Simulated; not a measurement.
Write the native input for the program that does the following.

```yaml
Task: relaxation of cell and atoms
Functional: PBE
Potentials_or_basis: built-in PAW
Cutoff: "420 eV (not typed: the program's choice for these potentials)"
k_mesh: 6 × 6 × 6
Occupations: fermi-dirac, width 0.05 eV
Spin: collinear spin, ferromagnetic start
Starting_moments: "[7.0, 0.0] μB"
Target_pressure: 20 GPa
Target_pressure_GPa: 20
```

The system is GdP.

```
Gd P
1.0
     0.00000    2.86994    2.86994
     2.86994    0.00000    2.86994
     2.86994    2.86994    0.00000
Gd P
1 1
Direct
  0.00000 0.00000 0.00000
  0.50000 0.50000 0.50000
```

The cell comes from a database or a generator and needn't be the stable form of this composition.

One way to write it, as run:

input.yaml

```yaml
crystal:
  lattice:
    - [0.0, 2.8699375197, 2.8699375197]
    - [2.8699375197, 0.0, 2.8699375197]
    - [2.8699375197, 2.8699375197, 0.0]
  atoms:
    - { symbol: Gd, position: [0.0, 0.0, 0.0], spin: 7.0 }
    - { symbol: P, position: [0.5, 0.5, 0.5] }
hamiltonian:
  xc: pbe
  pseudopotentials: { kind: paw }
magnetization:
  spin_polarized: true
kpoints:
  mp_grid: { grid: [6, 6, 6] }
scf:
  occupations: { method: fermi_dirac, width: 0.05 }
output:
  forces: true
  stress: true
  eigenvalues: true
relax:
  f_tol: 0.01
  max_steps: 40
  cell: { stress_tol: 0.05, p_target: 20.0 }
```

Potentials or basis: built-in PAW.

Run with:

```console
$ dft run input.yaml --threads 2 --pin off --max-ram 5632MiB --backend cpu --events-out ev --progress --plain --runs-dir out
```

It gave:

The relaxed volume is 19.65 Å³/atom and the relaxed cell is a = 3.816 Å, b = 3.816 Å, c = 3.816 Å, α = 60.00°, β = 60.00°, γ = 60.00°. The space group after relaxing (to 0.05 Å) is Fm-3m (No. 225). The energy change on relaxing (the enthalpy is what falls) is +211.9 meV/atom, the ionic steps are 6 and the pressure after relaxing is 20.0 GPa. The band gap on the k mesh is none (metal or under the smearing width), the net moment is 6.92 μB per cell and the absolute moment is 7.13 μB per cell. The site moments are Gd +6.88; P -0.10 μB.

Caveat: the volume moved by over 15 %; the plane-wave basis is chosen anew once the cell has moved, so the energies of steps on either side of that aren't comparable; spin-orbit coupling is left out, which moves the levels of the heavy elements; a cell with one magnetic atom can't hold antiferromagnetic order, which such compounds often take; without U or exact exchange the f levels are misplaced, which can shift volumes.

It took 6.7 s on 2 threads of Arm Neoverse V2, on a shared host, peak memory 0.32 GiB.
